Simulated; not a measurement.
Crystal: TaC.

```
CELL_PARAMETERS angstrom
0.00000 2.22300 2.22300
2.22300 0.00000 2.22300
2.22300 2.22300 0.00000
ATOMIC_POSITIONS crystal
Ta 0.00000 0.00000 0.00000
C 0.50000 0.50000 0.50000
```

| Property | Result |
| --- | --- |
| Program | unnamed code |
| Task | relaxation of cell and atoms |
| Functional | HSEsol |
| Potentials or basis | built-in PAW |
| Cutoff | 420 eV (not typed: the program's choice for these potentials) |
| k mesh | 5 × 5 × 5 |
| Occupations | fermi-dirac, width 0.05 eV |
| Spin | no spin polarisation |

At the start: volume 10.99 Å³/atom.

Problem. How do energy, volume and symmetry change on relaxing?

Solution. It ends after 5 steps and the volume is 10.84 Å³/atom (-1.3 %); space group Fm-3m (No. 225, to 0.05 Å).

Step by step:
| step | energy change (eV) | largest force (eV/Å) | volume (Å³) |
| --- | --- | --- | --- |
| 1 | 0.0000 | 0.0000 | 21.97 |
| 2 | -0.0032 | 0.0000 | 21.50 |
| 3 | -0.0047 | 0.0000 | 21.69 |
| 4 | -0.0047 | 0.0000 | 21.68 |
| 5 | -0.0041 | 0.0000 | 21.68 |

Final structure:
```cif
data_structure
_symmetry_space_group_name_H-M 'P 1'
_symmetry_Int_Tables_number 1
_cell_length_a 3.1300
_cell_length_b 3.1300
_cell_length_c 3.1300
_cell_angle_alpha 60.000
_cell_angle_beta 60.000
_cell_angle_gamma 60.000
_cell_volume 21.68
loop_
_atom_site_label
_atom_site_type_symbol
_atom_site_fract_x
_atom_site_fract_y
_atom_site_fract_z
_atom_site_occupancy
Ta1 Ta 0.00000 0.00000 0.00000 1
C1 C 0.50000 0.50000 0.50000 1
```

Caveat: the k mesh is coarse (spacing up to 0.49 Å⁻¹), so the values aren't converged, least of all with exact exchange; the plane-wave basis is chosen anew once the cell has moved, so the energies of steps on either side of that aren't comparable; the PAW data sets come from PBE, with cores solved anew for the run's functional, which leaves a small shift of forces and pressure.

The HSEsol cell relaxation behind this (2 atoms in its input) needed 29 s (wall time) on 2 threads of Arm Neoverse V1, with a peak memory of 0.62 GiB. The command was `dft run input.yaml --threads 2 --pin off --max-ram 5632MiB --backend cpu --events-out ev --progress --plain --runs-dir out`. The host was shared with other jobs. The program was a development build.
